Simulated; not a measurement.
Space group I4/mcm (No. 140). a = 6.726 Å, b = 6.726 Å, c = 5.879 Å, α = 90.00°, β = 90.00°, γ = 90.00°
| atom | site | symmetry | x | y | z |
| --- | --- | --- | --- | --- | --- |
| Rh | 4a | 422 | 0.0000 | 0.0000 | 0.2500 |
| Pb | 8h | m.2m | 0.1658 | 0.6658 | 0.0000 |

Equation of state of this RhPb2 structure (not necessarily the ground state), with shape and atoms relaxed at each volume where symmetry leaves them free. It has no gap at any of these volumes. The calculation used DFT r2SCAN, scalar-relativistic, plane waves, PAW.

Cutoff 500 eV; k points 8×8×8 on the computed 6-atom cell (Γ-centred); Gaussian smearing, width 0.10 eV; no spin polarisation.

| V (Å³/atom) | E − E(largest V) (meV/atom) | P (GPa) |
| --- | --- | --- |
| 20.829 | 5.91 | 6.70 |
| 21.494 | -13.90 | 3.05 |
| 22.159 | -19.95 | 0.03 |
| 22.823 | -14.65 | -2.46 |
| 23.488 | 0.00 | -4.51 |

**Question.** Fit a third-order Birch–Murnaghan equation to E(V).

**Answer.** V0 = 22.16 Å³/atom, B0 = 91 GPa, B0' = 5.4.

Spin-orbit coupling is left out, which matters for the bands of heavy elements.

Cost: 5 runs of about 21 core-minutes in all, on Arm Neoverse V1 (shared hosts).